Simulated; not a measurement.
## Pressure against volume: TiPd

```yaml
crystal:
  lattice:
    - [3.17580, 0.00000, 0.00000]
    - [0.00000, 3.17580, 0.00000]
    - [0.00000, 0.00000, 3.17580]
  atoms:
    - { symbol: Ti, position: [0.50000, 0.50000, 0.50000] }
    - { symbol: Pd, position: [0.00000, 0.00000, 0.00000] }
```

The cell is the one relaxed in the Materials Project (mp-11546), not relaxed further here; entries there can be hypothetical.

Spin polarisation is left out, and whether a magnetic state lies lower isn't shown here.

Levels of theory: DFT, LDA, all-electron LAPW, scalar-relativistic; DFT, LDA, PAW with the program's default frozen-core files, scalar-relativistic.

For LAPW: a Γ-centred 13×13×13 k mesh, Fermi–Dirac smearing of 0.05 eV, basis error target 0.5 meV/atom, no spin polarisation. PAW takes a cutoff of 420 eV at this cell (files made with PBE, cores remade for this functional). The runs share mesh, smearing and spin set-up. Plane-wave (PAW) pressures include the program's estimate of the Pulay term.

The cell above is scaled evenly, with fractional coordinates and shape held.

```
V/V(cell)  V (Å³/atom)  P, LAPW (GPa)  P, PAW (GPa)  free energy over the lowest listed, PAW (meV/atom)
   0.9600       15.374          -5.06         -5.06                                                 0.0
   0.9800       15.695          -8.22         -8.22                                                13.3
   1.0000       16.015         -11.04        -11.03                                                32.6
   1.0200       16.335         -13.54        -13.53                                                57.2
   1.0400       16.656         -15.75        -15.74                                                86.5
```

Run times: 10 timed runs behind this (inputs of 2 atoms) needed 3.8 to 37 s of wall time each (median 20 s), on one thread of Arm Neoverse V1. Launch command: `dft run input.yaml --threads 1 --pin off --max-ram 2048MiB --backend cpu --events-out ev --progress --plain --runs-dir out`. The hosts were shared, and the program was a development build.
